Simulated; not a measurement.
# AgI (P4/nmm) under pressure

```
CELL_PARAMETERS angstrom
4.24207 0.00000 0.00000
0.00000 4.24207 0.00000
0.00000 0.00000 6.30991
ATOMIC_POSITIONS crystal
Ag 0.00000 0.00000 0.00000
Ag 0.50000 0.50000 0.00000
I 0.50000 0.00000 0.29553
I 0.00000 0.50000 0.70447
```

This is the zero-pressure cell under LDA. Cell and atoms are relaxed by PAW (default files of the program, cutoff 420 eV, stress met within about 0.05 GPa) at each pressure, in this structure whether or not another phase would take over; P is the pressure reached, less that of this cell. Levels come from LDA, all-electron LAPW, scalar-relativistic; k mesh 6×6×4, fixed occupations, basis error target 0.5 meV/atom. Conduction levels are in eV over the valence top (at Γ), at fixed fractional wave vectors.

```
P (GPa)    V/V₀     c/a      Γ  R (oblique)  M ⊥ z
   0.00  1.0000  1.4875  1.028        2.101  2.805
   2.01  0.9313  1.4489  0.874        1.915  2.489
   4.02  0.8894  1.4336  0.778        1.794  2.279
   7.00       ?       ?      ?            ?      ?
   9.99  0.8120  1.3925  0.587        1.605  1.884
  14.98  0.7699  1.3625  0.470        1.527  1.675
```

Problem. Fit the third-order Birch-Murnaghan equation to the rows shown.

Solution. With f = [(V₀/V)^(2/3) − 1]/2, the normalised pressure F = P/[3f(1 + 2f)^(5/2)] is 24.5 GPa at f = 0.0243, 27.1 GPa at f = 0.0407, 31.6 GPa at f = 0.0745, 33.9 GPa at f = 0.0952. The line F = B₀[1 + (3/2)(B′ − 4)f] gives B₀ = 21.5 GPa and B′ = 8.1.

Problem. What are the volume deformation potentials and pressure coefficients of these levels at zero pressure?

Solution. 

```
      level  dE/dlnV (eV)  dE/dP = −(dE/dlnV)/B₀ (meV/GPa)  mean slope up to 2.0 GPa (meV/GPa)
          Γ          2.23                           -103.8                               -76.6
R (oblique)          2.65                           -123.3                               -93.0
      M ⊥ z          4.33                           -201.6                              -157.3
```

dE/dlnV is the slope of a cubic fit in ln V at V₀. The last column is read from two rows and shows how the slope bends with pressure. A level that another band crosses inside the range is left out of the tables.

Problem. Fill the row at 7.00 GPa.

Solution. The fits give V/V₀ = 0.8441 and Γ = 0.669 eV. Computed: V/V₀ = 0.8451, c/a = 1.4124, Γ = 0.671, R (oblique) = 1.679, M ⊥ z = 2.053.

Caveats: no other phase was computed; many crystals of this kind change structure within this range, and rows or crossings beyond such a change describe a metastable lattice; no spin-orbit coupling on heavy atoms; the frozen-core PAW files of the relaxations were fitted under PBE, their cores solved anew for this functional; semilocal gaps are low, and the spacing of valleys can be off by tenths of an eV; levels are read at fixed fractional k, so an edge that moves off these points is missed.

Run times: 12 timed runs behind this (inputs of 4 atoms) needed 23 to 68 s of wall time each (median 32 s), on one thread of Intel Xeon 6975P-C (Granite Rapids). Launch command: `dft run input.yaml --threads 1 --pin off --max-ram 3072MiB --backend cpu --events-out ev --progress --plain --runs-dir out`. The hosts were shared, and the program was a development build.
